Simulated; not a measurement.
Input for the program (plane-wave DFT, PAW):

```yaml
crystal:
  lattice:
    - [4.045182508, 0.0, 0.0]
    - [0.0, 4.045182508, 0.0]
    - [0.0, 0.0, 2.8458604713]
  atoms:
    - { symbol: Fe, position: [0.5, 0.5, 0.0], spin: 2.48 }
    - { symbol: Fe, position: [0.5, 0.0, 0.5], spin: 2.8 }
    - { symbol: Fe, position: [0.0, 0.5, 0.5], spin: 2.8 }
    - { symbol: Co, position: [0.0, 0.0, 0.0], spin: 1.97 }
basis:
  ecutwfc: 420
kpoints:
  mp_grid: { grid: [10, 10, 16] }
hamiltonian:
  xc: pbesol
scf:
  occupations: { method: gaussian, width: 0.1 }
output:
  forces: true
  stress: true
  eigenvalues: true
  populations: true
magnetization:
  spin_polarized: true
relax:
  adjacent_minimum: "off"
  f_tol: 0.01
  max_steps: 30
  cell: { stress_tol: 0.1, fix: [volume] }
```

Run as
```bash
dft run input.yaml --threads 1 --pin off --max-ram 2560MiB --backend cpu --events-out ev --progress --plain --runs-dir out
```

The calculation used an electronic-structure code, DFT PBEsol, scalar-relativistic, plane waves, PAW.

Abridged output (iterations and final results):

```
SCF iter   1: F=—  HF=-18439.578285 eV  |F-HF|=—  |Δ(HF+E_count)|=         —  Δρ=9.22e-2 (↑5.06e-2 ↓9.22e-2) dr2=5.56e0  dr2_m=3.58e-1  M=9.322 μB ∫|m|=9.474 μB  β_m=0.30  ethr=3.10e-3  ⟨swp⟩=5.1  Hψ=55069  notcnv=0  defer=283
Mixer restart at iter 1: flushing history
spin=Collinear: Kerker preconditioning applied to the charge; magnetization (m = ρ↑ − ρ↓) channel mixes plain (no charge-response kernel on spin).
SCF iter   2: F=—  HF=-18437.736974 eV  |F-HF|=—  |Δ(HF+E_count)|=    1.84e0  Δρ=4.70e-2 (↑1.25e-2 ↓4.70e-2) dr2=6.62e-1  dr2_m=2.98e-1  M=9.416 μB ∫|m|=9.641 μB  β_m=0.39  ethr=3.10e-3  ⟨swp⟩=2.3  Hψ=29269  notcnv=0  defer=1713
SCF iter   3: F=—  HF=-18438.544047 eV  |F-HF|=—  |Δ(HF+E_count)|=   8.07e-1  Δρ=1.87e-2 (↑1.87e-2 ↓1.77e-2) dr2=3.06e-2  dr2_m=1.23e-1  M=9.409 μB ∫|m|=9.736 μB  β_m=0.62  ethr=1.02e-3  ⟨swp⟩=2.1  Hψ=22965  notcnv=0  defer=1719
SCF iter   4: F=—  HF=-18439.425399 eV  |F-HF|=—  |Δ(HF+E_count)|=         —  Δρ=1.51e-2 (↑1.47e-2 ↓1.51e-2) dr2=1.76e-1  dr2_m=2.95e-2  M=9.373 μB ∫|m|=9.813 μB  β_m=0.62  ethr=4.71e-5  ⟨swp⟩=2.3  Hψ=33104  notcnv=0  defer=1726
Mixer restart at iter 4: flushing history
SCF iter   5: F=—  HF=-18439.529936 eV  |F-HF|=—  |Δ(HF+E_count)|=   1.05e-1  Δρ=8.32e-3 (↑8.32e-3 ↓4.71e-3) dr2=3.00e-2  dr2_m=4.41e-3  M=9.346 μB ∫|m|=9.813 μB  β_m=0.59  ethr=4.71e-5  ⟨swp⟩=2.1  Hψ=34788  notcnv=0  defer=1728
SCF iter   6: F=—  HF=-18439.528901 eV  |F-HF|=—  |Δ(HF+E_count)|=   1.04e-3  Δρ=5.68e-3 (↑3.92e-3 ↓5.68e-3) dr2=2.76e-2  dr2_m=1.89e-3  M=9.328 μB ∫|m|=9.804 μB  β_m=0.62  ethr=4.61e-5  ⟨swp⟩=2.0  Hψ=34338  notcnv=0  defer=1734
SCF iter   7: F=—  HF=-18439.533498 eV  |F-HF|=—  |Δ(HF+E_count)|=   4.60e-3  Δρ=1.29e-3 (↑1.29e-3 ↓1.15e-3) dr2=1.92e-3  dr2_m=1.33e-4  M=9.321 μB ∫|m|=9.811 μB  β_m=0.67  ethr=4.25e-5  ⟨swp⟩=2.0  Hψ=24244  notcnv=0  defer=1733
SCF iter   8: F=—  HF=-18439.533528 eV  |F-HF|=—  |Δ(HF+E_count)|=   2.96e-5  Δρ=1.38e-3 (↑1.29e-3 ↓1.38e-3) dr2=1.04e-3  dr2_m=2.02e-4  M=9.312 μB ∫|m|=9.805 μB  β_m=0.77  ethr=2.95e-6  ⟨swp⟩=2.2  Hψ=26489  notcnv=0  defer=1734
SCF iter   9: F=—  HF=-18439.533585 eV  |F-HF|=—  |Δ(HF+E_count)|=   5.75e-5  Δρ=8.02e-4 (↑3.95e-4 ↓8.02e-4) dr2=4.45e-4  dr2_m=2.88e-5  M=9.317 μB ∫|m|=9.810 μB  β_m=0.83  ethr=1.59e-6  ⟨swp⟩=2.2  Hψ=25003  notcnv=0  defer=1733
SCF iter  10: F=—  HF=-18439.533580 eV  |F-HF|=—  |Δ(HF+E_count)|=   5.31e-6  Δρ=1.94e-4 (↑1.94e-4 ↓1.36e-4) dr2=3.75e-5  dr2_m=1.68e-6  M=9.316 μB ∫|m|=9.809 μB  β_m=0.77  ethr=6.84e-7  ⟨swp⟩=1.8  Hψ=25453  notcnv=0  defer=1734
SCF iter  11: F=—  HF=-18439.533573 eV  |F-HF|=—  |Δ(HF+E_count)|=   7.25e-6  Δρ=1.32e-4 (↑1.07e-4 ↓1.32e-4) dr2=1.27e-5  dr2_m=1.45e-6  M=9.315 μB ∫|m|=9.808 μB  β_m=0.66  ethr=5.76e-8  ⟨swp⟩=2.0  Hψ=24874  notcnv=0  defer=1734
SCF iter  12: F=—  HF=-18439.533573 eV  |F-HF|=—  |Δ(HF+E_count)|=   1.89e-7  Δρ=9.00e-5 (↑4.33e-5 ↓9.00e-5) dr2=4.75e-6  dr2_m=4.92e-7  M=9.315 μB ∫|m|=9.808 μB  β_m=0.83  ethr=1.96e-8  ⟨swp⟩=2.0  Hψ=20736  notcnv=0  defer=1734
SCF iter  13: F=—  HF=-18439.533573 eV  |F-HF|=—  |Δ(HF+E_count)|=   4.00e-7  Δρ=2.87e-5 (↑9.91e-6 ↓2.87e-5) dr2=4.44e-7  dr2_m=4.99e-8  M=9.315 μB ∫|m|=9.808 μB  β_m=0.92  ethr=7.31e-9  ⟨swp⟩=1.8  Hψ=20262  notcnv=0  defer=1734
SCF iter  14: F=—  HF=-18439.533573 eV  |F-HF|=—  |Δ(HF+E_count)|=   2.72e-8  Δρ=4.44e-6 (↑2.05e-6 ↓4.44e-6) dr2=1.32e-8  dr2_m=1.42e-9  M=9.315 μB ∫|m|=9.808 μB  β_m=0.96  ethr=6.83e-10  ⟨swp⟩=2.0  Hψ=26202  notcnv=0  defer=1734
SCF iter  15: F=-18439.533573 eV  HF=-18439.533573 eV  |F-HF|=4.71e-8  |Δ(HF+E_count)|=   3.99e-9  Δρ=8.39e-6 (↑3.01e-6 ↓8.39e-6) dr2=5.04e-8  dr2_m=3.31e-9  M=9.315 μB ∫|m|=9.808 μB  ethr=2.03e-11  ⟨swp⟩=6.7  Hψ=69409  notcnv=0
SCF 1 converged in 15 iterations: F = -18439.533573 eV  dr2 = 5.04e-8
relax step   1: F+E_penalty+E_count = -18439.53357339 eV  Δ(F+E_penalty+E_count) = +0.000e0 eV  max|allowed force component| = 4.674e-29 eV/Å  Δτ_max = 0.0000 Å  P = -10.626 GPa  Ω = 46.568 Å³  fix = [volume]  reactions: volume -10.626 GPa (15 SCF iters, dr2 threshold 1.00e-7 eV, accepted)
Initial density: handed on by an earlier stage of this run
Starting moments: Σ|m| = 10.05 μB on 4 of 4 sites; this step starts from the density that it was given
Initial wavefunctions: pseudopotential atomic-orbital guess (no wavefunctions were taken with the density)
SCF iter   1: F=—  HF=-18439.533573 eV  |F-HF|=—  |Δ(HF+E_count)|=         —  Δρ=2.00e-6 (↑1.54e-6 ↓2.00e-6) dr2=3.16e-9  dr2_m=1.43e-10  M=9.315 μB ∫|m|=9.808 μB  β_m=0.65  ethr=2.71e-9  ⟨swp⟩=4.1  Hψ=116261  notcnv=0
SCF iter   2: F=—  HF=-18439.533573 eV  |F-HF|=—  |Δ(HF+E_count)|=   5.09e-8  Δρ=2.89e-6 (↑2.89e-6 ↓1.45e-6) dr2=5.59e-9  dr2_m=3.51e-10  M=9.315 μB ∫|m|=9.808 μB  β_m=0.30  ethr=4.86e-12  ⟨swp⟩=2.1  Hψ=29921  notcnv=0
SCF iter   3: F=—  HF=-18439.533573 eV  |F-HF|=—  |Δ(HF+E_count)|=   1.35e-9  Δρ=5.87e-7 (↑5.87e-7 ↓4.75e-7) dr2=6.46e-11  dr2_m=9.12e-11  M=9.315 μB ∫|m|=9.808 μB  β_m=0.56  ethr=4.86e-12  ⟨swp⟩=2.0  Hψ=29657  notcnv=0
SCF iter   4: F=—  HF=-18439.533573 eV  |F-HF|=—  |Δ(HF+E_count)|=  1.20e-10  Δρ=3.33e-7 (↑3.33e-7 ↓1.19e-7) dr2=4.14e-11  dr2_m=1.41e-11  M=9.315 μB ∫|m|=9.808 μB  β_m=0.50  ethr=1.00e-12  ⟨swp⟩=2.3  Hψ=22959  notcnv=0
SCF iter   5: F=—  HF=-18439.533573 eV  |F-HF|=—  |Δ(HF+E_count)|=  2.55e-11  Δρ=1.42e-7 (↑9.52e-8 ↓1.42e-7) dr2=6.22e-12  dr2_m=4.33e-12  M=9.315 μB ∫|m|=9.808 μB  β_m=0.59  ethr=1.00e-12  ⟨swp⟩=1.0  Hψ=17390  notcnv=0
SCF iter   6: F=—  HF=-18439.533573 eV  |F-HF|=—  |Δ(HF+E_count)|=  2.18e-11  Δρ=9.32e-8 (↑7.52e-8 ↓9.32e-8) dr2=1.25e-12  dr2_m=2.66e-12  M=9.315 μB ∫|m|=9.808 μB  β_m=0.77  ethr=1.00e-12  ⟨swp⟩=1.0  Hψ=17388  notcnv=0
SCF iter   7: F=—  HF=-18439.533573 eV  |F-HF|=—  |Δ(HF+E_count)|=  7.28e-12  Δρ=6.63e-8 (↑5.70e-8 ↓6.63e-8) dr2=4.18e-12  dr2_m=3.67e-13  M=9.315 μB ∫|m|=9.808 μB  β_m=0.65  ethr=1.00e-12  ⟨swp⟩=1.0  Hψ=17388  notcnv=0
SCF iter   8: F=-18439.533573 eV  HF=-18439.533573 eV  |F-HF|=1.46e-11  |Δ(HF+E_count)|=    0.00e0  Δρ=1.44e-7 (↑7.20e-8 ↓1.44e-7) dr2=1.98e-11  dr2_m=1.76e-12  M=9.315 μB ∫|m|=9.808 μB  ethr=1.00e-12  ⟨swp⟩=2.1  Hψ=43281  notcnv=0
SCF 2 converged in 8 iterations: F = -18439.533573 eV  dr2 = 1.98e-11
SCF converged after 8 iterations
Magnetization: 9.3149 μB (37.1574 up, 27.8426 down)
Absolute magnetization: 9.8093 μB (∫|ρ↑−ρ↓|, with the PAW one-centre terms)
Spin contamination: 0.1637 ħ² per cell (⟨S²⟩ above its minimum at these occupations)
Per-site moments (μB) at R_I (Å): [(2.41295680, 1.02010222), (2.63632341, 1.02010222), (2.63632341, 1.02010222), (1.81603631, 1.02010222)]
Free energy (F): -18439.533573 eV
Harris-Foulkes:  -18439.533573 eV  (|F-HF|=1.46e-11)
Internal energy: -18439.521497 eV  (E = F + TS)
E sigma→0 (E₀):  -18439.527535 eV
Entropy (-TS):   -0.012077 eV (-3.019 meV/atom)
Fermi energy:    17.794147 eV
--- Per-component energies (eV) ---
  E_band       = -930.572046
  E_kinetic    = 1499.878438
  E_local      = -9223.515805  (includes V_loc(G=0)·N_el)
  E_nonlocal   = 1118.860470
  E_hartree    = 3855.752477
  E_xc         = -507.139846
  E_vxc        = -656.169012  (∫ρ·V_xc dr)
  E_paw        = -5488.983258  (= ΣΔE_a)
  E_vpaw       = -1381.133329  (= ΣTr[D̂ρ^β])
  E_aug_tail   = 0.002179  (compensation charges beyond the density's cutoff)
  E_ewald      = -9695.102177
  E_core_change = 0.726024  (= ΣΔE_core)
  E_smearing   = -0.012077  (= −TS)
--- Forces (eV/Å), atoms counted from 1 ---
  atom   1  Fe     0.00000000     0.00000000     0.00000000
  atom   2  Fe     0.00000000     0.00000000     0.00000000
  atom   3  Fe     0.00000000     0.00000000     0.00000000
  atom   4  Co     0.00000000     0.00000000     0.00000000
--- Stress (GPa, compression-positive) ---
      -10.625813       0.000000       0.000000
        0.000000     -10.625813       0.000000
        0.000000       0.000000     -10.626876
  P = ⅓ Tr σ = -10.6262 GPa (-106.262 kbar)
--- Band table (eV; the first three rows and the last of 378) ---
  k-point 0 ↑: bands = ["-78.1164", "-70.3323", "-70.3182", "-69.9231", "-41.5071", "-41.4971", "-41.4971", "-36.5805", "-36.5805", "-36.4832", "-36.4810", "-36.4810", "-36.4534", "-36.0437", "-36.0437", "-36.0375", "9.0794", "12.6269", "12.7352", "12.8203", "12.8462", "14.1741", "14.1741", "15.1501", "15.1967", "15.1967", "16.1278", "16.1993", "16.4249", "16.5568", "16.5997", "16.7046", "17.3308", "17.3308", "17.4758", "17.8534", "17.8534", "17.8841", "17.8841", "24.3141", "24.4198", "27.0005", "27.0005", "27.1880", "32.7021", "32.8051"]
  k-point 1 ↑: bands = ["-78.1163", "-70.3319", "-70.3180", "-69.9231", "-41.5085", "-41.4968", "-41.4968", "-36.5799", "-36.5799", "-36.4848", "-36.4790", "-36.4790", "-36.4557", "-36.0459", "-36.0459", "-36.0407", "9.1596", "12.6776", "12.7900", "12.8534", "12.8817", "14.1661", "14.1661", "15.1713", "15.1951", "15.1951", "16.1377", "16.1789", "16.4327", "16.5582", "16.6122", "16.6925", "17.0160", "17.0160", "17.4530", "17.4573", "17.4573", "18.6021", "18.6021", "24.3265", "24.4319", "26.5934", "27.1510", "27.1510", "32.7255", "33.2333"]
  k-point 2 ↑: bands = ["-78.1160", "-70.3309", "-70.3175", "-69.9231", "-41.5126", "-41.4961", "-41.4961", "-36.5785", "-36.5785", "-36.4894", "-36.4730", "-36.4730", "-36.4622", "-36.0522", "-36.0522", "-36.0498", "9.3974", "12.8220", "12.9489", "12.9514", "12.9849", "14.1446", "14.1446", "15.1922", "15.1922", "15.2342", "16.1117", "16.1660", "16.4341", "16.4341", "16.4550", "16.5621", "16.6486", "16.6628", "17.2395", "17.2395", "17.3855", "19.4377", "19.4377", "24.3675", "24.4718", "25.2582", "27.5871", "27.5871", "32.7969", "33.8214"]
  k-point 188 ↓: bands = ["-75.8898", "-67.2451", "-67.2451", "-67.1096", "-39.3774", "-39.3292", "-39.3292", "-33.6765", "-33.6171", "-33.6171", "-33.5277", "-33.4618", "-33.4434", "-33.2718", "-33.2718", "-33.2286", "13.9888", "14.0567", "14.0567", "14.1146", "15.8139", "16.0346", "16.0346", "16.2388", "17.9483", "18.1092", "18.1092", "18.2697", "18.5341", "18.5464", "19.0803", "19.0803", "19.4694", "19.6278", "19.6278", "19.6925", "19.8773", "20.2303", "20.2303", "20.5185", "25.6573", "25.9679", "25.9679", "26.1866", "35.3882", "35.4585"]
--- Relaxed structure (1 steps of the walk, 1 accepted, 1 SCFs on fresh bases) ---
  F+E_penalty+E_count = -18439.53357343 eV   max|allowed force component| = 6.390e-29 eV/Å   (the final SCF, on the basis selected at the relaxed cell)
  cell:  # Å, volume = 46.5682 Å³
    - [4.045182508, 0.0, 0.0]
    - [0.0, 4.045182508, 0.0]
    - [0.0, 0.0, 2.8458604713]
  atoms:
    - { symbol: Fe, position: [0.5, 0.5, 0.0] }
    - { symbol: Fe, position: [0.5, 0.0, 0.49999999] }
    - { symbol: Fe, position: [0.0, 0.5, 0.49999999] }
    - { symbol: Co, position: [0.0, 0.0, 0.0] }
--- Löwdin populations: 4 sites ---
  site symbol q [e]    m [muB]
     0     Fe     15.8200     2.4661
     1     Fe     15.7530     2.6833
     2     Fe     15.7530     2.6833
     3     Co     16.7348     1.7857
  spilling = 0.014448 (of n_electrons = 65.000000)
```

The relaxation met its thresholds.

Time: 2.2 min on 1 thread of Intel(R) Xeon(R) Platinum 8488C (Sapphire Rapids), with other jobs on the host, peak memory 0.89 GiB.

Only parallel moments were tried here.